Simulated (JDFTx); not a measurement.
# HgS under changes of volume

One of the cells (25.047 Å³/atom); the others are scaled copies at fixed shape and fractional positions:

```
Hg S
1.0
     0.00000    2.92585    2.92585
     2.92585    0.00000    2.92585
     2.92585    2.92585    0.00000
Hg S
1 1
Direct
  0.00000 0.00000 0.00000
  0.75000 0.75000 0.75000
```

Measurements of this composition are mostly on another form, of space group No. 152.

| Item | Value |
| --- | --- |
| Program | JDFTx 1.7.0 (patched build) |
| Functional | LDA |
| Potentials or basis | PseudoDojo-SR-LDA-0.4.1-standard with smoothed tails |
| Cutoff | 816 eV |
| Density cutoff | 6531 eV |
| k mesh | 8 × 8 × 8 |
| Occupations | fermi-dirac, width 0.05 eV |
| Spin | no spin polarisation |

```tsv
volume (Å³/atom)	energy over the lowest point (meV/atom)	pressure (GPa)
23.544	8.70	2.9
24.045	1.94	1.2
24.546	0.00	-0.2
25.047	2.35	-1.5
25.548	?	?
26.049	18.00	-3.7
26.550	30.48	-4.6
```

Question: What does the run at 25.548 Å³/atom give?

Answer: Energy over the lowest point 8.48 meV/atom; pressure -2.7 GPa.

Worked out: A Birch-Murnaghan fit of order 3 (a polynomial in V^(-2/3)) to the other rows has its minimum at 24.51 Å³/atom with B0 = V·E''(V) = 67 GPa and B' = 4.9. It gives 8.49 meV/atom at 25.548 Å³/atom, against the run's 8.48, and -dE/dV = -2.5 GPa, against -2.7.

Energies are extrapolated to zero smearing.

Cost: 7 timed runs behind this (LDA equation of state; inputs of 2 atoms) needed 60 to 67 s of wall time each (median 63 s), on one thread of Intel Xeon Platinum 8375C (Ice Lake). Launch command: `jdftx -c 1 -i HgS.in -o HgS.out`. The hosts were shared, so the times are rough.
